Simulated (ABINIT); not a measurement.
# WO3 (P4/nmm) in ABINIT: relaxation of cell and atoms with LDA

Aim: the relaxation of cell and atoms of WO3 with LDA.

Program: ABINIT 10.8.3 (patched build). These are calculated values, not measurements. Logs are shortened: lines on timing, memory, paths and dates and some standing lists are left out, and cuts for length are marked. The log counts tension as positive stress, the text compression.

### Step 1. Starting point

It takes space group P4/nmm (No. 129, tetragonal). Conventional cell: a = 5.303 Å, b = 5.303 Å, c = 3.935 Å, α = 90.00°, β = 90.00°, γ = 90.00°. Around W (site symmetry 4mm) lie 5 O at 1.73 to 1.89 Å. O (site symmetry 4mm) has 1 W at 1.73 Å as nearest neighbours. Around O (site symmetry 2/m) lie 2 W at 1.89 Å.

### Step 2. Relaxation of cell and atoms, LDA

The input, run.abi:

```
# Pseudopotentials
pp_dirpath "./"
pseudos "W.LDA_PW-JTH.xml, O.LDA_PW-JTH.xml"

# Structure
acell 3*1.0 Angstrom
rprim
     5.3031000000     0.0000000000     0.0000000000
     0.0000000000     5.3031000000     0.0000000000
     0.0000000000     0.0000000000     3.9348000000
ntypat 2
znucl 74 8
natom 8
typat 1 1 2 2 2 2 2 2
xred
     0.0000000000     0.5000000000     0.0664000000
     0.5000000000     0.0000000000     0.9336000000
     0.0000000000     0.5000000000     0.5060000000
     0.5000000000     0.0000000000     0.4940000000
     0.2500000000     0.2500000000     0.0000000000
     0.7500000000     0.2500000000     0.0000000000
     0.7500000000     0.7500000000     0.0000000000
     0.2500000000     0.7500000000     0.0000000000
chkprim 0
chksymtnons 0
tolsym 1.0e-6

# Plane-wave basis
ecut 23.0
pawecutdg 45.0
pawovlp -1

# k points
kptopt 1
ngkpt 3 3 4
nshiftk 1
shiftk 0.0 0.0 0.0

# Exchange and correlation
ixc 7

# Bands and occupations
nband 39
occopt 3
tsmear 0.05 eV

# SCF cycle
nstep 100
tolvrs 1.0e-9

# Output
iomode 3
prtwf 0
prtden 0
prteig 0
prtebands 0
enunit 2

# Relaxation
ionmov 2
ntime 60
tolmxf 0.0005
optcell 2
dilatmx 1.08
ecutsm 0.5
```

Potentials or basis: JTH PAW LDA v2.0.

The run is started by

```console
abinit run.abi > log 2>&1
```

run.abo:

```text
.Version 10.8.3 of ABINIT
 Symmetries : space group P4/n m m (#129); Bravais tP (primitive tetrag.)
================================================================================
 Values of the parameters that define the memory need of the present run
     intxc =       0    ionmov =       2      iscf =      17    lmnmax =      18
     lnmax =       6     mgfft =      48  mpssoang =       3    mqgrid =    3269
     natom =       8  nloc_mem =       2    nspden =       1   nspinor =       1
    nsppol =       1      nsym =      16    n1xccc =       1    ntypat =       2
    occopt =       3   xclevel =       1
       mpw =        4989          nfft =       82944          nkpt =           9
 PAW method is used; the additional fine FFT grid is defined by:
   mgfftf=        72    nfftf =    259200
================================================================================
================================================================================

--------------------------------------------------------------------------------
------------- Echo of variables that govern the present computation ------------
--------------------------------------------------------------------------------
 -outvars: echo values of preprocessed input variables --------
            acell      1.8897261259E+00  1.8897261259E+00  1.8897261259E+00 Bohr
              amu      1.83850000E+02  1.59994000E+01
          chkprim           0
      chksymtnons           0
          dilatmx      1.08000000E+00
             ecut      2.30000000E+01 Hartree
           ecutsm      5.00000000E-01 Hartree
           enunit           2
           ionmov           2
              ixc           7
         kptrlatt        3    0    0      0    3    0      0    0    4
          kptrlen      2.97427774E+01
            natom           8
            nband          39
            ngfft          48      48      36
          ngfftdg          72      72      50
             nkpt           9
            nstep         100
             nsym          16
            ntime          60
           ntypat           2
           occopt           3
          optcell           2
        pawecutdg      4.50000000E+01 Hartree
          pawovlp     -1.0000000000E+00
           prtden           0
        prtebands           0
           prteig           0
            prtwf           0
            rprim      5.3031000000E+00  0.0000000000E+00  0.0000000000E+00
                       0.0000000000E+00  5.3031000000E+00  0.0000000000E+00
                       0.0000000000E+00  0.0000000000E+00  3.9348000000E+00
          spgroup         129
           tolmxf      5.00000000E-04
           tolsym      1.00000000E-06
           tolvrs      1.00000000E-09
           tsmear      1.83746611E-03 Hartree
            typat      1  1  2  2  2  2  2  2
           useylm           1
[... 1179 lines left out ...]

--- !EnergyTerms
iteration_state     : {dtset: 1, itime: 7, icycle: 1, }
comment             : Components of total free energy in Hartree
kinetic             :  5.81641540418575E+01
hartree             :  7.73783932055217E+01
xc                  : -3.23739299776351E+01
Ewald energy        : -1.45033698059626E+02
psp_core            :  1.04688463440900E+01
local_psp           : -2.17688411604246E+02
PAW spherical_terms :  1.33581730744195E+01
internal            : -2.35726472975618E+02
'-kT*entropy'       : -3.69545968995471E-05
total_energy        : -2.35726509930215E+02
total_energy_eV     : -6.41444511012817E+03
...

--- !EnergyTermsDC
iteration_state     : {dtset: 1, itime: 7, icycle: 1, }
comment             : '"Double-counting" decomposition of free energy'
band_energy         : -3.70220860888708E+01
Ewald energy        : -1.45033698059626E+02
psp_core            :  1.04688463440900E+01
xc_dc               : -7.86774051693457E+01
PAW spherical_terms :  1.45378653422417E+01
internal            : -2.35726477631511E+02
'-kT*entropy'       : -3.69545968995471E-05
total_energy_dc     : -2.35726514586108E+02
total_energy_dc_eV  : -6.41444523682145E+03
...

--- !EnergyTermsWithPAWCore
iteration_state     : {dtset: 1, itime: 7, icycle: 1, }
comment             : 'Components of total free energy, including PAW core contributions'
Total energy        : -3.27161771595430E+04
Total energy DC     : -3.27161771641989E+04
Total energy (eV)   : -8.90252533180266E+05
Total energy DC (eV): -8.90252533306959E+05
...

 rms coord change=  2.5233E-03   atom, delta coord (reduced):
     1       -0.000000000000      0.000000000000     -0.003190434395
     2        0.000000000000      0.000000000000      0.003190434395
     3        0.000000000000      0.000000000000      0.008138005282
     4        0.000000000000     -0.000000000000     -0.008138005282
     5        0.000000000000      0.000000000000      0.000000000000
     6        0.000000000000      0.000000000000      0.000000000000
     7        0.000000000000      0.000000000000      0.000000000000
     8        0.000000000000      0.000000000000      0.000000000000

 Cartesian components of stress tensor (hartree/bohr^3)
  sigma(1 1)=  3.36785859E-07  sigma(3 2)=  0.00000000E+00
  sigma(2 2)=  3.36785859E-07  sigma(3 1)=  0.00000000E+00
  sigma(3 3)= -7.98342056E-07  sigma(2 1)=  0.00000000E+00

-Cartesian components of stress tensor (GPa)         [Pressure=  1.2236E-03 GPa]
- sigma(1 1)=  9.90858205E-03  sigma(3 2)=  0.00000000E+00
- sigma(2 2)=  9.90858205E-03  sigma(3 1)=  0.00000000E+00
- sigma(3 3)= -2.34880342E-02  sigma(2 1)=  0.00000000E+00

== END DATASET(S) ==============================================================
================================================================================

 -outvars: echo values of variables after computation  --------
            acell      9.9881121688E+00  9.9881121688E+00  7.3435575551E+00 Bohr
           etotal     -2.3572651459E+02
            fcart      3.1591992236E-31  3.3535640196E-31  2.6333144284E-04
                      -3.1591992236E-31 -3.1622843791E-31 -2.6333144284E-04
                      -3.1591992236E-31 -3.3350530866E-31  1.1721440395E-04
                       3.1591992236E-31  3.1561140681E-31 -1.1721440395E-04
                      -0.0000000000E+00 -3.0851554918E-34 -0.0000000000E+00
                      -0.0000000000E+00 -3.0851554918E-34 -0.0000000000E+00
                      -0.0000000000E+00 -3.0851554918E-34 -0.0000000000E+00
                      -0.0000000000E+00 -3.0851554918E-34 -0.0000000000E+00
           strten      3.3678585862E-07  3.3678585863E-07 -7.9834205621E-07
                       0.0000000000E+00  0.0000000000E+00  0.0000000000E+00
           xangst     -1.0057322739E-30  2.6427406680E+00  2.4563510907E-01
                       2.6427406680E+00  5.2528284408E-31  3.6404081934E+00
                       9.3536952087E-31  2.6427406680E+00  1.9979625520E+00
                       2.6427406680E+00 -9.7397643818E-31  1.8880807505E+00
                       1.3213703340E+00  1.3213703340E+00  3.3995567901E-19
                       3.9641110021E+00  1.3213703340E+00  3.3995567901E-19
                       3.9641110021E+00  3.9641110021E+00  3.3995567901E-19
                       1.3213703340E+00  3.9641110021E+00  3.3995567901E-19
             xred     -1.9028205947E-31  5.0000000000E-01  6.3209565605E-02
                       5.0000000000E-01  9.9382215295E-32  9.3679043440E-01
                       1.7696960057E-31  5.0000000000E-01  5.1413800528E-01
                       5.0000000000E-01 -1.8427393387E-31  4.8586199472E-01
                       2.5000000000E-01  2.5000000000E-01  8.7481186532E-20
                       7.5000000000E-01  2.5000000000E-01  8.7481186532E-20
                       7.5000000000E-01  7.5000000000E-01  8.7481186532E-20
                       2.5000000000E-01  7.5000000000E-01  8.7481186532E-20
 Calculation completed.
```

It took 4.4 min on 1 thread of AMD EPYC 9R45 (Zen 5), shared host; peak memory 0.18 GiB.

Results:

```yaml
Free_energy: -6414.4452 eV
Relaxed_volume: 13.57 Å³/atom
Relaxed_cell: a = 5.285 Å, b = 5.285 Å, c = 3.886 Å, α = 90.00°, β = 90.00°, γ = 90.00°
Space_group_after_relaxing_to_0.05_Å: P4/nmm (No. 129)
Energy_gained_by_relaxing: 4.5 meV/atom
Ionic_steps: 7
Pressure_after_relaxing: 0.0 GPa
Largest_force_after_relaxing: 0.014 eV/Å
Band_gap_on_the_k_mesh: 0.47 eV, indirect (least direct gap 0.48 eV)
```

Forces on the atoms (eV/Å):
```
W    0.000  0.000  0.014
W    0.000  0.000 -0.014
O    0.000  0.000  0.006
O    0.000  0.000 -0.006
O    0.000  0.000  0.000
O    0.000  0.000  0.000
O    0.000  0.000  0.000
O    0.000  0.000  0.000
```

Step by step:
```csv
step,energy change (eV),largest force (eV/Å),pressure (GPa),volume (Å³)
1,0.0000,0.6925,-1.99,110.66
2,-0.0198,0.2170,-1.29,109.98
3,-0.0253,0.2039,-0.13,109.31
4,-0.0302,0.1686,0.54,108.78
5,-0.0347,0.0654,0.73,108.33
6,-0.0357,0.0227,0.29,108.43
7,-0.0358,0.0135,0.00,108.56
```

Final structure:
```
CELL_PARAMETERS angstrom
5.28548 0.00000 0.00000
0.00000 5.28548 0.00000
0.00000 0.00000 3.88604
ATOMIC_POSITIONS crystal
W 0.00000 0.50000 0.06321
W 0.50000 0.00000 0.93679
O 0.00000 0.50000 0.51414
O 0.50000 0.00000 0.48586
O 0.25000 0.25000 0.00000
O 0.75000 0.25000 0.00000
O 0.75000 0.75000 0.00000
O 0.25000 0.75000 0.00000
```

Caveat: spin-orbit coupling is left out, which moves the levels of the heavy elements; an odd mesh through Γ misses points on the zone boundary, where band edges often lie; the atomic spheres overlap.
